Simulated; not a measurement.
## LaIrGe₃

The computed numbers are results of r²SCAN, scalar-relativistic (no spin polarisation) in a plane-wave PAW code at 500 eV, 10×10×10 k-mesh, Gaussian smearing of 0.05 eV; PAW files: the program's generated set soft_2.

```yaml
crystal:
  lattice:
    - [-2.22613, 2.22613, 5.04128]
    - [2.22613, -2.22613, 5.04128]
    - [2.22613, 2.22613, -5.04128]
  atoms:
    - { symbol: Ge, position: [0.34238, 0.84238, 0.50000] }
    - { symbol: Ge, position: [0.84238, 0.34238, 0.50000] }
    - { symbol: Ge, position: [0.00018, 0.00018, 0.00000] }
    - { symbol: Ir, position: [0.23897, 0.23897, 0.00000] }
    - { symbol: La, position: [0.57912, 0.57912, 0.00000] }
```

The chain of runs began from a structure of the Materials Project database, expanded in volume; all values here are this work's own. Such entries can be computed or ordered models and not known phases.

The run above is the reference. The same cell was run again with other input settings; several of them aren't fit for production, so the rows show the settings' effect and aren't properties of the material.

| keys changed | outcome | ΔE (meV/atom) | P (GPa) | gap on the mesh (eV) | cell moment (μB) | largest force component (eV/Å) | SCF iterations | rough core-seconds | new warnings |
| --- | --- | --- | --- | --- | --- | --- | --- | --- | --- |
| none (reference) | converged | 0.0 | 0.0 | metal | – | 0.001 | – | – | – |
| scf.algorithm: "density_mixing"; scf.occupations.method: "gaussian" → "fermi_dirac"; scf.occupations.width: 0.05 → 0.005; kpoints.mp_grid.shift: [0.5, 0.5, 0.5] | converged | 0.0 | 0.0 | metal | – | 0.022 | 10 | 90 | – |
| scf.n_extra_bands: 2; accuracy: "low" | converged | 0.0 | 0.0 | metal | – | 0.001 | 9 | 80 | – |

ΔE is the energy with the smearing extrapolated to zero. It is left out where the change alters the Hamiltonian or the spin treatment. The varied runs start from atomic densities (corrected by the program's trained start where that serves), with the default search for lower states unless a row changes it.

Question: What happens with these changes: hamiltonian.hubbard: {"sites": [{"species": "Ir", "l": "d", "u_eff": 4.0}], "double_counting": "fll"}; basis.ecutrho_ratio: 4 → 12?

Answer: outcome converged, P (GPa) -0.2, gap on the mesh (eV) metal, largest force component (eV/Å) 0.123, SCF iterations 11, rough core-seconds 120, new warnings filled band counts differ across k points.

3 further runs (cut off, refused for memory, with changed atoms or starts, or in doubt) are left out.

Of the reference: For elements this heavy, spin–orbit coupling would shift levels and gaps; it isn't included here.

Hardware used for the timed runs behind this: 4 threads of Arm Neoverse V2. The hosts were shared with other jobs. The program was a development build.
